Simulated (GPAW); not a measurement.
Crystal: HfH2.

```
CELL_PARAMETERS angstrom
-1.73900 1.73900 2.18050
1.73900 -1.73900 2.18050
1.73900 1.73900 -2.18050
ATOMIC_POSITIONS crystal
Hf 0.00000 0.00000 0.00000
H 0.25000 0.75000 0.50000
H 0.75000 0.25000 0.50000
```

| Property | Result |
| --- | --- |
| Program | GPAW 26.7.0 |
| Task | single point |
| Functional | PBE |
| Potentials or basis | GPAW PAW data sets (gpaw-data 1.2.1) |
| Cutoff | 600 eV |
| Basis | pw |
| k mesh | 11 × 11 × 11 |
| Occupations | fermi-dirac, width 0.05 eV |
| Spin | no spin polarisation |

On this cell: pressure -0.2 GPa; largest force under 0.003 eV/Å; band gap on the k mesh none (metal or under the smearing width).

The same run follows on a disturbed copy (atoms moved at random, drawn with an rms of 0.05 Å):

```xyz
3
Lattice="-1.7390 1.7390 2.1805 1.7390 -1.7390 2.1805 1.7390 1.7390 -2.1805" Properties=species:S:1:pos:R:3 pbc="T T T"
Hf    0.0024   -0.0308   -0.0100
H     1.7004    0.0187    1.1221
H    -0.0552    1.7024    1.0894
```

**Question.** What does the disturbed cell give?

**Answer.** The energy (extrapolated to zero smearing) moves by +7.2 meV/atom; pressure 0.1 GPa; largest force 0.509 eV/Å; band gap on the k mesh none (metal or under the smearing width).

Forces on the atoms (eV/Å):
```
Hf  -0.374  0.209  0.274
H    0.121 -0.279 -0.239
H    0.253  0.070 -0.035
```

Stress tensor (GPa, compression positive):
```
-0.37  0.03 -0.68
 0.03  1.02  1.67
-0.68  1.67 -0.20
```

Of two timed runs behind this (PBE single point; inputs of 3 atoms), the shorter needed 25 s of wall time and the longer 2 min, on one thread of Arm Neoverse V2. The hosts were shared with other jobs, which can slow a run.
